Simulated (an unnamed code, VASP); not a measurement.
# Two plane-wave programs on TiSe2

```xyz
3
Lattice="3.5360 0.0000 0.0000 -1.7680 3.0623 0.0000 0.0000 0.0000 6.0040" Properties=species:S:1:pos:R:3 pbc="T T T"
Se    1.7680    1.0208    4.4718
Se    0.0000    2.0415    1.5322
Ti    0.0000    0.0000    0.0000
```

Alike in both runs: task single point; functional PBE; k mesh 9 × 9 × 5; occupations gaussian, width 0.028 eV; no spin polarisation.

|  | VASP | unnamed code |
| --- | --- | --- |
| version | VASP 6.6.1 | unnamed code |
| potentials or method | VASP PAW PBE potentials, release 64 (Se, Ti_sv) | unnamed-code PAW |
| plane-wave cutoff (eV) | 520 | 420 |
| valence electrons in the cell | 24 | 44 |

|  | VASP | unnamed code | unnamed code less VASP |
| --- | --- | --- | --- |
| gap on the k mesh at the Fermi level (eV) | none | none | - |
| pressure (GPa) | 1.5 | 1.4 | -0.09 |
| largest component of the traceless stress (GPa) | 0.79 | 0.78 | -0.013 |
| rms of the force components (eV/Å) | 0.042 | 0.034 | -0.0083 |

Atom by atom the forces differ by 0.008 eV/Å (rms over components). A gap of «none» marks a metal or a gap that the smearing closes. The two sets of potentials don't hold the same shells in valence.

Caveats: this functional lacks dispersion, which binds the layers, so the pressure and a relaxed spacing across them are unreliable.

Cost of the runs:

|  | VASP | unnamed code |
| --- | --- | --- |
| wall time | not given | 7 s |
| run on | 1 core | 2 threads |
| processor | Intel Xeon 6975P-C (Granite Rapids) | Intel Xeon at 2.5 GHz (Skylake/Cascade Lake) |
| launch command | `mpirun -np 1 vasp_std > vasp.out` | `dft run input.yaml --threads 2 --pin off --max-ram 5632MiB --backend cpu --events-out ev --progress --plain --runs-dir out` |

Each run was timed once on a shared host, so it is rough. A time includes anything else that the run computed. The unnamed code was a development build. These times show the scale of the cost.
